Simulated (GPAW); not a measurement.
Runs of GPAW 26.7.0 on PtS2. It takes space group P-3m1 (No. 164, trigonal). Conventional cell: a = 3.543 Å, b = 3.543 Å, c = 5.039 Å, α = 90.00°, β = 90.00°, γ = 120.00°. Around Pt (site symmetry -3m) lie 6 S at 2.34 Å. S (site symmetry 3m) is surrounded by 3 Pt at 2.34 Å. 

| task | level | potentials or basis | U | cell | k mesh | cutoff (eV) | smearing | maxiter | band path | band points | optimizer | fmax | mesh quality | gap on the mesh (eV) | pressure (GPa) | relaxed volume (Å³/atom) | largest force (eV/Å) |
| --- | --- | --- | --- | --- | --- | --- | --- | --- | --- | --- | --- | --- | --- | --- | --- | --- | --- |
| band structure | r2SCAN | GPAW PAW data sets (gpaw-data 1.2.1), pw | - | as given | 7 × 7 × 4 | 600 | fermi-dirac 0.05 eV | 150 | GMKGALHA,LM,KH | 60 | - | - | not flagged | 0.98 | 9.2 | - | 1.22 |
| relaxation of cell and atoms | PBEsol+D3(BJ)+ATM | PAW data sets generated in the run's folder for this functional, pw | - | relaxed | 6 × 6 × 4 | 600 | fermi-dirac 0.05 eV | 150 | - | - | BFGS | 0.02 eV/Å | not flagged | none | 0.0 | 16.30 | - |
| relaxation of cell and atoms | RPBE+D3(BJ) | the program's PAW data sets (release 1.2.1) made for this functional, pw | - | relaxed | 6 × 6 × 4 | 600 | fermi-dirac 0.05 eV | 150 | - | - | BFGS | 0.05 eV/Å | not flagged | none | 0.0 | 14.11 | 0.03 |
| relaxation of cell and atoms | PBEsol | PAW data sets generated in the run's folder for this functional, pw | - | relaxed | 6 × 6 × 4 | 600 | fermi-dirac 0.05 eV | 150 | - | - | BFGS | 0.02 eV/Å | not flagged | 0.26 | 0.0 | 17.66 | 0.01 |
| relaxation of cell and atoms | PBEsol+D3(BJ) | PAW data sets generated in the run's folder for this functional, pw | - | relaxed | 6 × 6 × 4 | 600 | fermi-dirac 0.05 eV | 150 | - | - | BFGS | 0.02 eV/Å | not flagged | none | 0.0 | 16.14 | - |
| relaxation of cell and atoms | PBE+D3 | GPAW PAW data sets (gpaw-data 1.2.1), pw | - | relaxed | 6 × 6 × 4 | 600 | fermi-dirac 0.05 eV | 150 | - | - | FIRE | 0.02 eV/Å | not flagged | none | 0.0 | 17.29 | - |
| band structure | PBEsol | PAW data sets generated in the run's folder for this functional, pw | - | as given | 9 × 9 × 5 | 600 | fermi-dirac 0.05 eV | 150 | GMKGALHA,LM,KH | 100 | - | - | not flagged | 0.93 | 6.4 | - | (a) |
| single point | LDA | the program's PAW data sets (release 1.2.1) made for this functional, pw | - | as given | 7 × 7 × 4 | 450 | fermi-dirac 0.05 eV | 120 | - | - | - | - | not flagged | 0.70 | 2.8 | - | 0.76 |
| relaxation of cell and atoms | PBEsol+D4 | PAW data sets generated in the run's folder for this functional, pw | - | relaxed | 6 × 6 × 4 | 600 | fermi-dirac 0.05 eV | 150 | - | - | BFGS | 0.02 eV/Å | not flagged | none | 0.0 | (b) | 0.01 |

Alike in all rows: no spin polarisation.

Task: Estimate the missing entries.

Result: (a) 0.97; (b) 16.51.

Caveats: the real-space grid changes only in steps as the cell moves (some runs); pairwise dispersion overbinds metals, which lowers pressure and volume (some runs); spin-orbit coupling is left out, which moves the levels of the heavy elements (some runs); the PAW data sets were made with another functional, which shifts forces and pressure a little (some runs); the volume moved by over 15 % at a fixed basis, so the end points are rough (some runs); the volume moved by -23 % from the deposited cell, more than functionals usually miss (some runs); the cutoff is short for stress and forces, so pressures can be off by a GPa or more (some runs).

A k mesh can miss the band edges, and the runs leave out spin-orbit coupling on Pt.

A gap of «none» marks a metal or a gap under the smearing width.

Not every run made on this cell is shown here.

Timing: 9 timed runs behind this (inputs of 3 atoms) needed 16 s to 13 min of wall time each (median 4.3 min), on one thread of Arm Neoverse V2. Among them: LDA single point, 16 s; PBEsol band structure, 1.7 min; r2SCAN band structure, 3.3 min; PBEsol+D3(BJ) cell relaxation, 4.3 min; PBEsol+D4 cell relaxation, 7.5 min; PBE+D3 cell relaxation, 13 min. The times give a sense of scale, and aren't a controlled comparison. The hosts were shared, so the times are rough.
